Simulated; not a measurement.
# CuCl: energy and pressure over a range of volumes, part 2 of 2

How stiff is CuCl, and at what volume does the pressure vanish? The cell is scaled evenly, atoms carried along, and solved with LAPW, PAW and all-electron datasets made for the crystal.

DFT r²SCAN; a Materials Project cell. «Crystal datasets» are all-electron PAW datasets made for this crystal. The steps go on from the part before.

## (9) Volume × 1.06, LAPW

input.yaml reads:

```yaml
crystal:
  lattice:
    - [1.9426659095, 1.1215986858, 3.1142373149]
    - [-1.9426659095, 1.1215986858, 3.1142373149]
    - [0.0, -2.2431973716, 3.1142373149]
  atoms:
    - { symbol: Cu, position: [0.01130603, 0.01130603, 0.01130603] }
    - { symbol: Cl, position: [0.75569264, 0.75569264, 0.75569264] }
kpoints:
  mp_grid: { grid: [10, 10, 10] }
scf:
  occupations: { method: fermi_dirac, width: 0.03 }
hamiltonian:
  xc: r2scan
  pseudopotentials: { kind: all_electron, lapw: { basis_error: 0.001 } }
output:
  forces: true
  stress: true
  eigenvalues: true
```

The run is started by

```
$ dft run input.yaml --threads 1 --pin off --max-ram 2048MiB --backend cpu --events-out ev --progress --plain --runs-dir out
```

What it wrote, shortened:

```text
LAPW: plane waves up to 8.598 Å⁻¹, error target 1.0e-3 eV per atom; small_component_spin mean_spin; Cl in spheres of 1.055 Å, 15 of its electrons in bands, Dirac shells []; Cu in spheres of 1.303 Å, 19 of its electrons in bands, Dirac shells []
[...]
Pseudopotentials: kind: all_electron
Pseudopotential: Cu, LAPW, valence charge 19, Koelling and Harmon's equation, gaussian nucleus
Pseudopotential: Cl, LAPW, valence charge 15, Koelling and Harmon's equation, gaussian nucleus
Functional definition: r2SCAN
[...]
Crystal: 2 atoms, lattice volume = 40.714 Å³
Basis set: ecut = 281.67288903270145 eV, 435 PW (Γ), exchange–correlation at level 3
Bands: 21, of which v1, the nominal top of the filled ones, is band 17 counted from 1 (16 counted from 0)
Symmetry: 6 space group operations
Space group: R3m (ITA 160), of the structure as read, at distance tolerance 3.4e-5 Å
[...]
the basis was enlarged: its passes take 1.1 MiB over the memory plan, 1 of 1 planned eigensolver slots
[...]
SCF iter   7: F=-57605.180253 eV  HF=-57605.180253 eV  |F-HF|=3.05e-8  |Δ(HF+E_count)|=   4.70e-6  Δρ=5.01e-6  dr2=5.84e-9  dr2_τ=1.48e-9  ethr=1.91e-9  ⟨swp⟩=3.0  Hψ=8004  notcnv=0
[...]
SCF converged after 7 iterations
Free energy (F): -57605.180253 eV
[...]
E sigma→0 (E₀):  -57605.180253 eV
Fermi energy:    7.601423 eV
[...]
--- Forces (eV/Å), atoms counted from 1 ---
  atom   1  Cu     0.00000000    -0.00000000    -0.01522179
  atom   2  Cl     0.00000000     0.00000000     0.01523059
[...]
--- Stress (GPa, compression-positive) ---
       -3.064302      -0.000000      -0.000000
       -0.000000      -3.064302       0.000000
       -0.000000       0.000000      -2.604943
  P = ⅓ Tr σ = -2.9112 GPa (-29.112 kbar)
--- Band table (eV; the first three rows and the last of 116) ---
[... band rows left out ...]
[...]
```

It took 44 s on 1 thread, shared host.

Read from it: pressure -2.91 GPa; gap on the k mesh 0.83 eV; largest force 0.015 eV/Å.

## (10) Volume × 1.06, PAW

input.yaml: that of step 9 with these lines changed.

```diff
@@ -14,3 +14,3 @@
   xc: r2scan
-  pseudopotentials: { kind: all_electron, lapw: { basis_error: 0.001 } }
+  pseudopotentials: { kind: paw }
 output:
@@ -19 +19,2 @@
   eigenvalues: true
+  efg: { contact_densities: true }
```

The run is started by

```
$ dft run input.yaml --threads 1 --pin off --max-ram 2048MiB --backend cpu --events-out ev --progress --plain --runs-dir out
```

What it wrote, shortened:

```text
[...]
Pseudopotentials: kind: paw
Pseudopotential: Cu, paw, valence charge 19, recommended cutoff 500 eV (meta_gga)
Pseudopotential: Cl, paw, valence charge 7, recommended cutoff 500 eV (meta_gga)
Functional definition: r2SCAN
[...]
Crystal: 2 atoms, lattice volume = 40.714 Å³
Basis set: ecut = 500 eV, 1025 PW (Γ), exchange–correlation on 120×120×120 points (64 copies of the dense FFT grid, shifted against one another)
Bands: 17, of which v1, the nominal top of the filled ones, is band 13 counted from 1 (12 counted from 0)
Symmetry: 6 space group operations
Space group: R3m (ITA 160), of the structure as read, at distance tolerance 3.4e-5 Å
k-points: 116 of 1000 (time reversal used)
[...]
SCF iter   1: F=—  HF=-7715.864988 eV  |F-HF|=—  |Δ(HF+E_count)|=         —  Δρ=2.63e-2  dr2=1.62e-1  dr2_τ=1.87e-3  ethr=1.77e-3  ⟨swp⟩=5.7  Hψ=10282  notcnv=0
[...]
  atom   1  Cu    -0.00000000    -0.00000000    -0.01551380
  atom   2  Cl    -0.00000000    -0.00000000     0.01550720
[...]
--- Stress (GPa, compression-positive) ---
       -2.995212      -0.000000      -0.000000
       -0.000000      -2.995212       0.000000
       -0.000000       0.000000      -2.545076
  P = ⅓ Tr σ = -2.8452 GPa (-28.452 kbar)
--- PAW observables at the nuclei: V_zz in 10²¹ V/m², potentials from the cell's mean, atoms counted from 1 ---
  atom   1  Cu V_zz =    +0.472280   η = 0.0000   by run symmetry: allowed
            electrostatic potential = -3754.591015 V   contact ρ = 147393.532322 e/Å³
  atom   2  Cl V_zz =    -0.974748   η = 0.0000   by run symmetry: allowed
            electrostatic potential = -1773.728958 V   contact ρ = 24060.218038 e/Å³
--- Band table (eV; the first three rows and the last of 116) ---
  k-point 0: bands = ["-107.8885", "-63.7782", "-63.7782", "-63.7755", "-10.8581", "1.7260", "1.7260", "1.8816", "5.4350", "5.4350", "6.7682", "6.8372", "6.8372", "7.6750", "13.8584", "13.8584", "14.1345"]
[...]
```

Run time: 18 s. Hardware: 1 thread, shared host.

Result: pressure -2.85 GPa; gap on the k mesh 0.84 eV; largest force 0.016 eV/Å; Vzz Cu1 0.47 (η = 0.00), Cl2 -0.97 (η = 0.00) (10²¹ V/m²).

## (11) Volume × 1.06, crystal datasets

input.yaml: that of step 10 with these lines changed.

```diff
@@ -14,3 +14,3 @@
   xc: r2scan
-  pseudopotentials: { kind: paw }
+  pseudopotentials: { kind: all_electron, datasets: crystal }
 output:
```

The run is started by

```
$ dft run input.yaml --threads 1 --pin off --max-ram 2048MiB --backend cpu --events-out ev --progress --plain --runs-dir out
```

What it wrote, shortened:

```text
[...]
Pseudopotentials: kind: all_electron
Pseudopotential: Cu, paw, valence charge 19, recommended cutoff 300 eV (normal), Koelling and Harmon's equation, gaussian nucleus
Pseudopotential: Cl, paw, valence charge 7, recommended cutoff 300 eV (normal), Koelling and Harmon's equation, gaussian nucleus
Functional definition: r2SCAN
[...]
Crystal: 2 atoms, lattice volume = 40.714 Å³
Basis set: ecut = 300 eV, 513 PW (Γ), exchange–correlation on 90×90×90 points (27 copies of the dense FFT grid, shifted against one another)
Bands: 17, of which v1, the nominal top of the filled ones, is band 13 counted from 1 (12 counted from 0)
Symmetry: 6 space group operations
Space group: R3m (ITA 160), of the structure as read, at distance tolerance 3.4e-5 Å
k-points: 116 of 1000 (time reversal used)
[...]
--- Forces (eV/Å), atoms counted from 1 ---
  atom   1  Cu    -0.00000000    -0.00000000    -0.01531145
  atom   2  Cl     0.00000000     0.00000000     0.01531115
[...]
--- Stress (GPa, compression-positive) ---
       -3.058741      -0.000000      -0.000000
       -0.000000      -3.058741       0.000000
       -0.000000      -0.000000      -2.601508
  P = ⅓ Tr σ = -2.9063 GPa (-29.063 kbar)
--- PAW observables at the nuclei: V_zz in 10²¹ V/m², potentials from the cell's mean, atoms counted from 1 ---
  atom   1  Cu V_zz =    +0.477671   η = 0.0000   by run symmetry: allowed
            electrostatic potential = -3754.454803 V   contact ρ = 147378.723784 e/Å³
  atom   2  Cl V_zz =    -0.976749   η = 0.0000   by run symmetry: allowed
            electrostatic potential = -1774.537359 V   contact ρ = 24077.062032 e/Å³
--- Band table (eV; the first three rows and the last of 116) ---
  k-point 0: bands = ["-107.5775", "-63.4637", "-63.4637", "-63.4614", "-10.5460", "2.0427", "2.0427", "2.1983", "5.7584", "5.7584", "7.0900", "7.1591", "7.1591", "7.9923", "14.1802"]
[...]
```

It took 59 s on 1 thread, shared host.

Result: pressure -2.91 GPa; gap on the k mesh 0.83 eV; largest force 0.015 eV/Å; Vzz Cu1 0.48 (η = 0.00), Cl2 -0.98 (η = 0.00) (10²¹ V/m²).

## (12) All volumes together

The rows at scale 1 come from earlier runs of the unscaled cell with the same settings.

| method | volume (Å³/atom) | F above the lowest (meV/atom) | pressure (GPa) | gap on the k mesh (eV) | largest force (eV/Å) | Vzz Cu1 (10²¹ V/m²) | Vzz Cl2 (10²¹ V/m²) |
| --- | --- | --- | --- | --- | --- | --- | --- |
| LAPW | 18.062 | 13.2 | 4.01 | 1.09 | 0.026 | – | – |
| LAPW | 18.628 | 3.0 | 1.81 | 1.02 | 0.023 | – | – |
| LAPW | 19.204 | 0.0 | -0.06 | 0.95 | 0.020 | – | – |
| LAPW | 19.781 | 3.1 | -1.62 | 0.89 | 0.018 | – | – |
| LAPW | 20.357 | 11.3 | -2.91 | 0.83 | 0.015 | – | – |
| PAW | 18.062 | 13.9 | 4.11 | 1.09 | 0.026 | 0.55 | -0.95 |
| PAW | 18.628 | 3.4 | 1.90 | 1.02 | 0.023 | 0.53 | -0.96 |
| PAW | 19.204 | 0.0 | 0.02 | 0.95 | 0.020 | 0.50 | -0.96 |
| PAW | 19.781 | 2.8 | -1.54 | 0.89 | 0.018 | 0.49 | -0.97 |
| PAW | 20.357 | 10.8 | -2.85 | 0.84 | 0.016 | 0.47 | -0.97 |
| crystal datasets | 18.062 | – | 4.01 | 1.09 | 0.026 | 0.55 | -0.95 |
| crystal datasets | 19.204 | – | -0.05 | 0.95 | 0.020 | 0.51 | -0.96 |
| crystal datasets | 20.357 | – | -2.91 | 0.83 | 0.015 | 0.48 | -0.98 |

## (13) What came out

The summary covers parts 1 to 2.

| quantity | value |
| --- | --- |
| equilibrium volume (LAPW) | 19.184 Å³/atom |
| bulk modulus (LAPW) | 57 GPa |
| its pressure derivative (LAPW) | 5.1 |
| equilibrium volume (PAW) | 19.212 Å³/atom |
| bulk modulus (PAW) | 57 GPa |
| its pressure derivative (PAW) | 5.1 |

In words: A third-order Birch-Murnaghan fit to the LAPW pressures puts zero pressure at 19.18 Å³/atom, -0.1 % from the given cell, with a bulk modulus of 57 GPa. Shape and positions are held, so a fully relaxed modulus can be lower. PAW's volume lies +0.14 % and its modulus -0.3 % from LAPW's. The gap goes from 1.09 eV at the smallest volume to 0.83 eV at the largest. No thermal or zero-point expansion is included.
